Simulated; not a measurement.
## TiPbO3 under strain

Level of theory: DFT PBE, scalar-relativistic, plane waves, PAW. Run with 420 eV cutoff, 8×8×8 k-mesh, Gaussian smearing of 0.02 eV, no spin polarisation.

Reference structure (relaxed):

```xyz
5
Lattice="3.9665 0.0000 0.0000 0.0000 3.9665 0.0000 0.0000 0.0000 3.9665" Properties=species:S:1:pos:R:3 pbc="T T T"
Ti    1.9833    1.9833    1.9833
Pb    0.0000    0.0000    0.0000
O     1.9833    0.0000    1.9833
O     1.9833    1.9833    0.0000
O     0.0000    1.9833    1.9833
```

Deformation: uniaxial strain along c, with the lengths of a and b and the atoms relaxed and the angles held, all within the symmetry that the strain leaves. Energies are extrapolated to zero smearing. Gaps are Kohn–Sham gaps over the whole zone.

Spin-orbit coupling is left out, which matters for the bands and energies of heavy elements.

```tsv
strain (%)	ΔE (meV/atom)	a (Å)	b (Å)	c (Å)	gap (eV)
-4.5	20.1	4.023	4.023	3.788	1.39
-3.0	8.4	4.004	4.004	3.848	1.48
-1.5	1.9	3.984	3.984	3.907	1.56
+0.0	0.0	3.967	3.967	3.967	1.66
+1.5	1.7	3.949	3.949	4.026	1.62
+3.0	6.6	3.933	3.933	4.086	1.58
+4.5	14.1	3.918	3.918	4.145	1.54
```

Q: What stiffness (1/V) d²E/dε² at zero strain does a cubic fit over all points give?

A: A cubic fit gives (1/V) d²E/dε² = 217 GPa at zero strain (Young's modulus along this axis, angles held).

Q: How does the free axis a answer a small strain?

A: Between the innermost points its strain is -0.29 times the applied one.

Q: How fast does the gap move with strain on either side?

A: 61 meV per percent on the compressed side and -26 meV per percent on the stretched side; it is indirect at -1.5 %, indirect at zero and indirect at +1.5 %.

Symmetry holds off the tilts and polar distortions that many cubic perovskites undergo.

Run times: 14 of the runs behind this (inputs of 5 atoms) took 1.7 to 24 s of wall time each (median 6.8 s), on one thread of Intel Xeon 6975P-C (Granite Rapids). For example: PBE single point, 1.7 s; PBE cell relaxation (6 runs), 15 to 24 s each. Launch command: `dft run input.yaml --threads 1 --pin off --max-ram 2560MiB --backend cpu --events-out ev --progress --plain --runs-dir out`. This isn't a like-for-like benchmark. The hosts were shared, and the program was a development build.
